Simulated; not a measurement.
Crystal: AlFe3.

```
CELL_PARAMETERS angstrom
0.00000 2.88714 2.88714
2.88714 0.00000 2.88714
2.88714 2.88714 0.00000
ATOMIC_POSITIONS crystal
Fe 0.75000 0.75000 0.75000
Fe 0.25000 0.25000 0.25000
Fe 0.50000 0.50000 0.50000
Al 0.00000 0.00000 0.00000
```

The cell comes from a database or a generator and needn't be the stable form of this composition.

Alike in all runs: program unnamed; functional PBE; potentials or basis built-in PAW; cutoff 420 eV (not typed: the program's choice for these potentials); k mesh 8 × 8 × 8; occupations fermi-dirac, width 0.05 eV.

Starts and where they ended:

```csv
start,free energy over the lowest (meV/atom),net moment (μB),site or absolute moments (μB),gap
"collinear spin, random start of up to 3.35 μB",0.0,6.06,"Fe +1.97, +2.42; Al -0.09",none (metal or under the smearing width)
"collinear spin, ferrimagnetic start of up to 3 μB",0.0,6.06,"Fe +1.97, +2.42; Al -0.09",none (metal or under the smearing width)
"collinear spin, antiferromagnetic start of up to 3 μB",0.0,6.06,"Fe +1.97, +2.42; Al -0.09",none (metal or under the smearing width)
"collinear spin, ferromagnetic start of up to 3 μB",0.0,6.06,"Fe +1.97, +2.42; Al -0.09",none (metal or under the smearing width)
no spin polarisation,280.0,-,-,none (metal or under the smearing width)
```

Allowing spin polarisation gains 280 meV/atom. A still lower state may exist.

Caveats: the starting moments weren't kept (some runs).

Cost: 5 timed runs behind this (PBE single point; inputs of 4 atoms) took 2 to 17 s of wall time each (median 15 s), on 2 threads of Intel Xeon Platinum 8259CL (Skylake/Cascade Lake). Launch command: `dft run input.yaml --threads 2 --pin off --max-ram 5632MiB --backend cpu --events-out ev --progress --plain --runs-dir out`. The hosts were shared, so the times are rough. The program was a development build.
